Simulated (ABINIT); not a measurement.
**CaF2 (Fluorite): single point with LDA**

CaF2 (Fluorite):

```xyz
3
Lattice="0.0000 2.7310 2.7310 2.7310 0.0000 2.7310 2.7310 2.7310 0.0000" Properties=species:S:1:pos:R:3 pbc="T T T"
Ca    0.0000    0.0000    0.0000
F     4.0965    4.0965    4.0965
F     1.3655    1.3655    1.3655
```

- Program: ABINIT 10.8.3 (patched build)
- Task: single point
- Functional: LDA
- Potentials or basis: JTH PAW LDA v2.0
- Cutoff: 626 eV
- k mesh: 5 × 5 × 5
- Occupations: fermi-dirac, width 0.05 eV
- Spin: no spin polarisation
- Fine-grid cutoff: 1224.51 eV

| Quantity | Value |
| --- | --- |
| Pressure | -6.7 GPa |
| Band gap on the k mesh | 6.97 eV, indirect (least direct gap 7.17 eV) |
| Valence electrons inside the program's atomic spheres | Ca 7.39; F 5.68 |

Levels at points of the mesh, in eV from the valence-band top:
| k point | band 9 | band 10 | band 11 | band 12 | band 13 | band 14 | band 15 | band 16 |
| --- | --- | --- | --- | --- | --- | --- | --- | --- |
| (0.00, 0.00, 0.00) | -2.10 | -0.20 | -0.20 | -0.20 | 6.97 | 9.11 | 9.11 | 11.27 |

Wall time 6.5 s on 1 thread of Arm Neoverse V2 (shared host), peak memory 0.12 GiB.

Caveat: an odd mesh through Γ misses points on the zone boundary, where band edges often lie. A hybrid or GW would open this gap; LDA tends to underestimate it.
